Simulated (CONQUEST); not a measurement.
The system is ZrS2.

```
Zr S
1.0
     3.69138    0.00000    0.00000
     0.00000    6.04108    0.00000
     0.00000    0.00000    6.39366
Zr S
2 4
Cartesian
  0.0000 0.0000 0.0000
  1.8457 0.0000 3.1968
  0.0000 1.4372 4.2624
  1.8457 1.4372 1.0656
  0.0000 4.6038 2.1312
  1.8457 4.6038 5.3281
```

The cell is a database's computed one.

Base run:

| Property | Result |
| --- | --- |
| Program | CONQUEST 1.3 |
| Functional | PBE |
| Potentials or basis | PseudoDojo NC PBE, SZP, grid cutoff 120 Ha |
| k mesh | 6 × 4 × 4 |
| Occupations | fermi-dirac, width 0.05 eV |
| Spin | no spin polarisation |

Its results: band gap on the k mesh 0.84 eV; pressure 1.8 GPa; largest force 0.502 eV/Å.

**Question.** The run is repeated on the same cell with these changes: k mesh from 6 × 4 × 4 to 5 × 3 × 3. What comes out?

**Answer.** Band gap on the k mesh 0.90 eV; pressure 1.8 GPa; largest force 0.500 eV/Å.

Caveats: the atomic basis is small; this functional lacks dispersion, which binds the layers, so the pressure and a relaxed spacing across them are unreliable; the basis of atomic orbitals isn't converged, which shifts pressures, moduli and gaps; an odd mesh through Γ misses points on the zone boundary, where band edges often lie (some runs).

Cost: of two timed runs behind this (PBE single point), the shorter needed 35 s of wall time and the longer 47 s, on one thread of Intel Xeon Platinum 8488C (Sapphire Rapids). Launch command: `OMP_NUM_THREADS=1 Conquest`. The hosts were shared with other jobs, which can slow a run.
